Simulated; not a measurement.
CsGeBr3 (R3m) from a database structure, relaxed with r2SCAN. Space group R3m (No. 160), trigonal; conventional cell a = 7.957 Å, c = 10.178 Å, 37.20 Å³ an atom. Around Cs lie 12 Br at 3.98–4.14 Å; around Ge lie 6 Br at 2.53–3.20 Å; around Br lie 2 Ge at 2.53–3.20 Å and 4 Cs at 3.98–4.14 Å.

The axes x, y and z are those of this cell:
```xyz
5
Lattice="4.0970 -3.9786 0.0085 4.0970 3.9786 0.0085 -0.2453 0.0000 5.7056" Properties=species:S:1:pos:R:3 pbc="T T T"
Cs    7.1825    0.0000    3.4610
Ge    2.9864    0.0000    0.7492
Br    3.1264    0.0000    3.2772
Br    5.4002    2.0955    0.5811
Br    5.4002   -2.0955    0.5811
```

Unstrained: The PBE gap is direct at T: 1.370 eV. r2SCAN gives a direct gap of 1.664 eV at T. HSE06 gives a direct gap of 2.002 eV at T. Meshes: PBE 4×4×4, r2SCAN 4×4×4, HSE06 4×4×4. Strains are changes of length per length, and xy shears are angles. After each strain the atoms were relaxed again with r2SCAN in this cell and within any symmetry left, so distortions that break it or need a larger cell weren't tested; points keep the names that they have in the unstrained zone. (Simulation; spin polarisation is off.)

(1) Apply biaxial +4.47 % in x and y, z held. How far does the gap move, against the unstrained cell?

(2) Apply xy shear, engineering strain (angle) -0.85 %. How far does the gap move, against the unstrained cell?

(3) Estimate what isotropic +0.45 % on every length does to the gap.

(4) Order the strained cells by their HSE06 gap, smallest first.
A. xy shear, engineering strain (angle) -0.85 %
B. biaxial +4.47 % in x and y, z held
C. isotropic +0.45 % on every length

Answers

(1) PBE: the gap goes from 1.370 to 1.787 eV (+0.417 eV). r2SCAN: the gap goes from 1.664 to 2.101 eV (+0.437 eV). HSE06: the gap goes from 2.002 to 2.474 eV (+0.472 eV). The r2SCAN energy rises by 11.5 meV an atom.

(2) PBE: the gap goes from 1.370 to 1.369 eV (-0.001 eV). r2SCAN: the gap goes from 1.664 to 1.662 eV (-0.002 eV). HSE06: the gap goes from 2.002 to 2.001 eV (-0.001 eV). The r2SCAN energy rises by 0.1 meV an atom.

(3) PBE: the gap goes from 1.370 to 1.441 eV (+0.071 eV). r2SCAN: the gap goes from 1.664 to 1.740 eV (+0.076 eV). HSE06: the gap goes from 2.002 to 2.083 eV (+0.081 eV). The r2SCAN energy rises by 0.2 meV an atom.

(4) A (2.00 eV), C (2.08 eV), B (2.47 eV).

The runs are scalar-relativistic, without spin-orbit coupling.

The meshes of the hybrids are coarse, so their gaps aren't converged to the digits shown.

Wall times with 5 atoms in the input: PBE single point (4 runs), 1.6 to 2.7 s each; r2SCAN single point (4 runs), 3.6 to 6.4 s each; HSE06 single point (4 runs), 1.9 to 3.3 min each. They ran on 4 threads of AMD EPYC 9R45 (Zen 5). Launch command: `dft run input.yaml --threads 4 --pin off --max-ram 4608MiB --backend cpu --events-out ev --progress --plain --runs-dir out`. The times give a sense of scale, and aren't a controlled comparison. The hosts were shared with other jobs. The program was a development build.
